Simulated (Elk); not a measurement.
**CsI under changes of volume**

One of the cells (60.742 Å³/atom); the others are scaled copies at fixed shape and fractional positions:

```
CELL_PARAMETERS angstrom
0.00000 3.93094 3.93094
3.93094 0.00000 3.93094
3.93094 3.93094 0.00000
ATOMIC_POSITIONS crystal
Cs 0.00000 0.00000 0.00000
I 0.50000 0.50000 0.50000
```

The cell comes from a database or a generator and needn't be the stable form of this composition.

- Program: Elk 11.2.3 (patched build)
- Functional: PBE
- Potentials or basis: APW+lo converged
- rgkmax: 10
- k mesh: 6 × 6 × 6
- Occupations: fermi-dirac, width 0.05 eV
- Spin: no spin polarisation

```tsv
volume (Å³/atom)	energy over the lowest point (meV/atom)	gap on the mesh (eV)
55.978	10.69	4.04
57.169	5.62	3.99
58.360	?	?
60.742	0.00	3.87
61.933	0.70	3.83
63.124	2.48	3.79
```

Task: What does the run at 58.360 Å³/atom give?

Result: Energy over the lowest point 2.33 meV/atom; gap on the mesh 3.95 eV.

Worked out: A Birch-Murnaghan fit of order 3 (a polynomial in V^(-2/3)) to the other rows has its minimum at 60.60 Å³/atom with B0 = V·E''(V) = 8.3 GPa and B' = 5.3. It gives 2.28 meV/atom at 58.360 Å³/atom, against the run's 2.33. A straight line through the other rows of the gap, of slope -2.05 eV per unit of ln V (its deformation potential), gives 3.95 eV, against the run's 3.95.

Energies are extrapolated to zero smearing.

Caveats: spin-orbit coupling is left out, which moves the levels of the heavy elements; some core charge leaks from the spheres.

Time and hardware: 6 timed runs behind this (PBE equation of state; inputs of 2 atoms) needed 37 to 43 s of wall time each (median 40 s), on 4 threads of Arm Neoverse V1. Launch command: `OMP_NUM_THREADS=4 elk`. The hosts were shared, so the times are rough.
